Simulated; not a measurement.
# A point defect in GaP

These are results of DFT PBE, scalar-relativistic, plane waves, PAW, not measurements. Settings: 420 eV cutoff, 2×2×2 k-mesh, Gaussian smearing of 0.01 eV, collinear spin in charge 0 alone.

Host crystal, relaxed:

```yaml
crystal:
  lattice:
    - [0.00000, 2.75256, 2.75256]
    - [2.75256, 0.00000, 2.75256]
    - [2.75256, 2.75256, 0.00000]
  atoms:
    - { symbol: Ga, position: [0.00000, 0.00000, 0.00000] }
    - { symbol: P, position: [0.75000, 0.75000, 0.75000] }
```

Supercell of 54 atoms, rows in host cell vectors: 0 3 0; 0 0 3; 3 0 0. Atoms relax at the host's cell from a start displaced at random by 0.06 Å near the defect, so other minima may exist. The cell is small, so energies carry finite-size errors of tenths of an eV. The host's Kohn–Sham gap is 1.58 eV. Atoms are taken from and returned to the elements' standard states. Charged cells are corrected for image charges with the computed static dielectric tensor (mean 12.9) and aligned with the host's potential at far atoms (alignment terms reach 0.13 eV; the program doubts the alignment in some charges, where it is up to 0.13 eV). No band-filling term is added, and the Fermi level counts from the host's valence band top.

The defect is a foreign atom on a Ga site at (0.000, 0.000, 0.000) of the host cell.

```tsv
charge	E_f at the valence band top (eV)	over the neutral state (eV)	moment (μB)	largest move (Å)	atoms near the site
0	1.53	0.00	0.25	0.12	4 P at 2.50 Å
-1	1.77	0.24	0.00	0.11	4 P at 2.49 Å
```

Among the charges computed the stable one is 0 at the valence band top, changing to -1 at 0.24 eV. In charge 0 the cell has partly filled bands: a level of the defect may be part filled, the carrier may sit in the host's bands, or levels may cross between the k points, so transitions that involve it are doubtful. Fractional moments come from partly filled bands of the small cell.

Question: Which element is it? Judge by the nearest distance in charge 0 and covalent radii.
A. Cs
B. Cd
C. Hf
D. Ca
E. Br

Answer: B. The nearest neighbour is P at 2.50 Å, and the summed covalent radii with P are 2.27 Å for Br, 2.83 Å for Ca, 2.51 Å for Cd, 3.51 Å for Cs, 2.82 Å for Hf, so Cd fits best. Bonds can miss such sums by a tenth of an ångström or more.

Cost: 3 runs of about 110 core-minutes in all, on Intel Xeon Processor @ 2.50GHz (Skylake/Cascade Lake) (shared hosts).